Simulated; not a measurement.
# BeTe (F-43m): a series of runs, part 2 of 2

**3. Single point, wPBEh, 19.98 Å³/atom (volume scaled by 0.94)**

Input file input.yaml:

```yaml
crystal:
  lattice:
    - [0.0, 2.7134535211, 2.7134535211]
    - [2.7134535211, 0.0, 2.7134535211]
    - [2.7134535211, 2.7134535211, 0.0]
  atoms:
    - { symbol: Te, position: [0.75, 0.75, 0.75] }
    - { symbol: Be, position: [0.0, 0.0, 0.0] }
hamiltonian:
  xc: wpbeh
  pseudopotentials: { kind: paw }
kpoints:
  mp_grid: { grid: [4, 4, 4] }
scf:
  occupations: { method: fermi_dirac, width: 0.05 }
output:
  forces: true
  stress: true
  eigenvalues: true
```

Potentials or basis: built-in PAW.

Command:

```console
$ dft run input.yaml --threads 2 --pin off --max-ram 5632MiB --backend cpu --events-out ev --progress --plain --runs-dir out
```

Log:

```text
Warning: output.stress: scf.convergence.dr2_threshold = 1e-7 eV (the SCF's general default) is looser than the 2e-10 eV advised for a printed stress (1e-10 eV for each atom of the cell: 2). What an SCF threshold leaves in a stress goes as its square root, and in the free energy as the threshold itself, and one threshold admits the most on a small cell: of the crystals measured, under no hybrid functional and no lock of the moments, on runs that ended without the residual-converged pass, on stresses that held no estimate of that error, the worst erred by over 100 MPa in a component at 1e-7 eV an atom and by under 5 at 1e-10. Set scf.convergence.dr2_threshold to 2e-10 eV or tighter. The threshold is an SCF's pass mark: one that does not reach it within its budget of iterations ends unconverged, or closes short of it on a stop that the run arms, and scf.convergence.dr2_threshold's page says what that costs each kind of run
Warning: output.stress: scf.exx.energy_threshold = 1e-6 eV is looser than the 2e-8 eV advised for a stress under a hybrid functional (1e-8 eV for each atom of the cell: 2). Every SCF of the exchange loop can meet its threshold on dr2 while the loop round them stops early: no threshold on dr2 bounds what that leaves in the stress. Set scf.exx.energy_threshold to 2e-8 eV or tighter. The threshold is the loop's pass mark: a loop that does not reach it within its budget of cycles ends unconverged, and scf.exx.energy_threshold's page has the law
Warning: RAYON_NUM_THREADS=2 ignored (pool sized by the plan → 2); use --threads N
Engine: dft, x86_64-unknown-linux-gnu
Pseudopotentials: kind: paw
Pseudopotential: Te, paw, valence charge 16, recommended cutoff 420 eV (normal), Te.paw
Pseudopotential: Be, paw, valence charge 2, recommended cutoff 420 eV (normal), Be.paw
[... 80 lines left out ...]
        0.000000       9.654430       0.000000
       -0.000000       0.000000       9.654430
  P = ⅓ Tr σ = 9.6544 GPa (96.544 kbar)
--- Band table (eV; the first three rows and the last of 8) ---
  k-point 0: bands = ["-30.1638", "-30.1638", "-30.1638", "-30.1414", "-30.1414", "-5.7055", "8.6277", "8.6277", "8.6277", "12.9862", "12.9862", "12.9862", "14.3338"]
  k-point 1: bands = ["-30.1618", "-30.1610", "-30.1610", "-30.1408", "-30.1408", "-4.9714", "4.6036", "7.7700", "7.7700", "13.0631", "14.0332", "14.0332", "17.2998"]
  k-point 2: bands = ["-30.1598", "-30.1588", "-30.1588", "-30.1395", "-30.1395", "-3.8496", "1.7149", "7.1890", "7.1890", "12.8764", "14.0466", "14.0466", "17.3604"]
  k-point 7: bands = ["-30.1596", "-30.1581", "-30.1516", "-30.1427", "-30.1385", "-3.0970", "3.0024", "3.9461", "4.5618", "14.7768", "14.9928", "15.5091", "16.3113"]
```

Run time: 7.1 s. Hardware: 2 threads of AMD EPYC 7B13 (Zen 3), shared host; peak memory 0.6 GiB.

Results:

* Free energy: -7074.5617 eV
* Pressure: 9.7 GPa
* Band gap on the k mesh: 2.36 eV, indirect (least direct gap 4.36 eV)

Caveat: the k mesh is coarse (spacing up to 0.50 Å⁻¹), so the values aren't converged; spin-orbit coupling is left out, which moves the levels of the heavy elements; the PAW data sets come from PBE, with cores solved anew for the run's functional, which leaves a small shift of forces and pressure; the thresholds are loose for stress.

**4. Single point, wPBEh, 20.40 Å³/atom (volume scaled by 0.96)**

Changes to input.yaml since step 3:

```diff
@@ -2,5 +2,5 @@
   lattice:
-    - [0.0, 2.7134535211, 2.7134535211]
-    - [2.7134535211, 0.0, 2.7134535211]
-    - [2.7134535211, 2.7134535211, 0.0]
+    - [0.0, 2.7325629784, 2.7325629784]
+    - [2.7325629784, 0.0, 2.7325629784]
+    - [2.7325629784, 2.7325629784, 0.0]
   atoms:
@@ -19 +19,5 @@
   eigenvalues: true
+  write_density: true
+  write_potential: true
+  elf: true
+  volumetric_format: npy
```

Command:

```console
$ dft run input.yaml --threads 2 --pin off --max-ram 5632MiB --backend cpu --events-out ev --progress --plain --runs-dir out
```

Run time: 6.8 s. Hardware: 2 threads of AMD EPYC 7B13 (Zen 3), shared host; peak memory 0.64 GiB.

Results (log left out):

| Item | Value |
| --- | --- |
| Free energy | -7074.6077 eV |
| Pressure | 7.7 GPa |
| Band gap on the k mesh | 2.42 eV, indirect (least direct gap 4.38 eV) |

Caveat: the k mesh is coarse (spacing up to 0.50 Å⁻¹), so the values aren't converged; spin-orbit coupling is left out, which moves the levels of the heavy elements; the PAW data sets come from PBE, with cores solved anew for the run's functional, which leaves a small shift of forces and pressure; the thresholds are loose for stress.

**5. Single point, wPBEh, 20.83 Å³/atom (volume scaled by 0.98)**

Input file input.yaml:

```yaml
crystal:
  lattice:
    - [0.0, 2.7514088358, 2.7514088358]
    - [2.7514088358, 0.0, 2.7514088358]
    - [2.7514088358, 2.7514088358, 0.0]
  atoms:
    - { symbol: Te, position: [0.75, 0.75, 0.75] }
    - { symbol: Be, position: [0.0, 0.0, 0.0] }
hamiltonian:
  xc: wpbeh
  pseudopotentials: { kind: paw }
kpoints:
  mp_grid: { grid: [4, 4, 4] }
scf:
  occupations: { method: fermi_dirac, width: 0.05 }
output:
  forces: true
  stress: true
  eigenvalues: true
```

Command:

```console
$ dft run input.yaml --threads 2 --pin off --max-ram 5632MiB --backend cpu --events-out ev --progress --plain --runs-dir out
```

Run time: 6.8 s. Hardware: 2 threads of AMD EPYC 7B13 (Zen 3), shared host; peak memory 0.64 GiB.

Results (log left out):

| Property | Result |
| --- | --- |
| Free energy | -7074.6440 eV |
| Pressure | 6.0 GPa |
| Band gap on the k mesh | 2.48 eV, indirect (least direct gap 4.41 eV) |

Caveat: the k mesh is coarse (spacing up to 0.49 Å⁻¹), so the values aren't converged; spin-orbit coupling is left out, which moves the levels of the heavy elements; the PAW data sets come from PBE, with cores solved anew for the run's functional, which leaves a small shift of forces and pressure; the thresholds are loose for stress.

**6. Single point, wPBEh, 21.25 Å³/atom**

Changes to input.yaml since step 5:

```diff
@@ -2,5 +2,5 @@
   lattice:
-    - [0.0, 2.7514088358, 2.7514088358]
-    - [2.7514088358, 0.0, 2.7514088358]
-    - [2.7514088358, 2.7514088358, 0.0]
+    - [0.0, 2.77, 2.77]
+    - [2.77, 0.0, 2.77]
+    - [2.77, 2.77, 0.0]
   atoms:
```

Potentials or basis: built-in PAW.

Command:

```console
$ dft run input.yaml --threads 2 --pin off --max-ram 5632MiB --backend cpu --events-out ev --progress --plain --runs-dir out
```

Wall time 7.5 s (2 threads of AMD EPYC 7B13 (Zen 3), shared host); peak memory 0.69 GiB.

The run converged. Its results:

```
Free energy            : -7074.6714 eV
Pressure               : 4.4 GPa
Band gap on the k mesh : 2.53 eV, indirect (least direct gap 4.43 eV)
```

Caveat: the k mesh is coarse (spacing up to 0.49 Å⁻¹), so the values aren't converged; spin-orbit coupling is left out, which moves the levels of the heavy elements; the PAW data sets come from PBE, with cores solved anew for the run's functional, which leaves a small shift of forces and pressure; the thresholds are loose for stress.

**7. Single point, wPBEh, 21.68 Å³/atom (volume scaled by 1.02)**

Changes to input.yaml since step 6:

```diff
@@ -2,5 +2,5 @@
   lattice:
-    - [0.0, 2.77, 2.77]
-    - [2.77, 0.0, 2.77]
-    - [2.77, 2.77, 0.0]
+    - [0.0, 2.7883449055, 2.7883449055]
+    - [2.7883449055, 0.0, 2.7883449055]
+    - [2.7883449055, 2.7883449055, 0.0]
   atoms:
```

Command:

```console
$ dft run input.yaml --threads 2 --pin off --max-ram 5632MiB --backend cpu --events-out ev --progress --plain --runs-dir out
```

Run time: 7.6 s. Hardware: 2 threads of AMD EPYC 7B13 (Zen 3), shared host; peak memory 0.69 GiB.

Results (log left out):

```yaml
Free_energy: -7074.6907 eV
Pressure: 2.9 GPa
Band_gap_on_the_k_mesh: 2.58 eV, indirect (least direct gap 4.45 eV)
```

Caveat: the k mesh is coarse (spacing up to 0.49 Å⁻¹), so the values aren't converged; spin-orbit coupling is left out, which moves the levels of the heavy elements; the PAW data sets come from PBE, with cores solved anew for the run's functional, which leaves a small shift of forces and pressure; the thresholds are loose for stress.

**8. Single point, wPBEh, 22.10 Å³/atom (volume scaled by 1.04)**

Changes to input.yaml since step 7:

```diff
@@ -2,5 +2,5 @@
   lattice:
-    - [0.0, 2.7883449055, 2.7883449055]
-    - [2.7883449055, 0.0, 2.7883449055]
-    - [2.7883449055, 2.7883449055, 0.0]
+    - [0.0, 2.8064515486, 2.8064515486]
+    - [2.8064515486, 0.0, 2.8064515486]
+    - [2.8064515486, 2.8064515486, 0.0]
   atoms:
```

Command:

```console
$ dft run input.yaml --threads 2 --pin off --max-ram 5632MiB --backend cpu --events-out ev --progress --plain --runs-dir out
```

It took 7.5 s on 2 threads of AMD EPYC 7B13 (Zen 3), shared host; peak memory 0.68 GiB.

The run converged. Its results:

| Item | Value |
| --- | --- |
| Free energy | -7074.7026 eV |
| Pressure | 1.6 GPa |
| Band gap on the k mesh | 2.63 eV, indirect (least direct gap 4.46 eV) |

Caveat: the k mesh is coarse (spacing up to 0.48 Å⁻¹), so the values aren't converged; spin-orbit coupling is left out, which moves the levels of the heavy elements; the PAW data sets come from PBE, with cores solved anew for the run's functional, which leaves a small shift of forces and pressure; the thresholds are loose for stress.

**9. Single point, wPBEh, 22.53 Å³/atom (volume scaled by 1.06)**

Changes to input.yaml since step 8:

```diff
@@ -2,5 +2,5 @@
   lattice:
-    - [0.0, 2.8064515486, 2.8064515486]
-    - [2.8064515486, 0.0, 2.8064515486]
-    - [2.8064515486, 2.8064515486, 0.0]
+    - [0.0, 2.8243275181, 2.8243275181]
+    - [2.8243275181, 0.0, 2.8243275181]
+    - [2.8243275181, 2.8243275181, 0.0]
   atoms:
@@ -19 +19,5 @@
   eigenvalues: true
+  write_density: true
+  write_potential: true
+  elf: true
+  volumetric_format: npy
```

Potentials or basis: built-in PAW.

Command:

```console
$ dft run input.yaml --threads 2 --pin off --max-ram 5632MiB --backend cpu --events-out ev --progress --plain --runs-dir out
```

Wall time 8 s (2 threads of AMD EPYC 7B13 (Zen 3), shared host); peak memory 0.68 GiB.

The run converged. Its results:

```yaml
Free_energy: -7074.7078 eV
Pressure: 0.4 GPa
Band_gap_on_the_k_mesh: 2.67 eV, indirect (least direct gap 4.48 eV)
```

Caveat: the k mesh is coarse (spacing up to 0.48 Å⁻¹), so the values aren't converged; spin-orbit coupling is left out, which moves the levels of the heavy elements; the PAW data sets come from PBE, with cores solved anew for the run's functional, which leaves a small shift of forces and pressure; the thresholds are loose for stress.

**10. Equation of state, wPBEh**

Potentials or basis: built-in PAW.

No new run: the results of the series are fitted here.

What came out:

```yaml
Equilibrium_volume: "22.67 Å³/atom (rough: see the caveat)"
Bulk_modulus: 60 GPa (rough)
```

Energy against volume, from the lowest point:
```csv
volume (Å³/atom),energy (meV/atom)
19.979,73.04
20.404,50.01
20.829,31.90
21.254,18.18
21.679,8.54
22.104,2.59
22.529,0.00
```

Caveat: the k mesh is coarse (spacing up to 0.49 Å⁻¹), so the values aren't converged; the minimum lies near or beyond the end of the volumes run. Spin-orbit coupling is left out, which matters for the levels of Te.
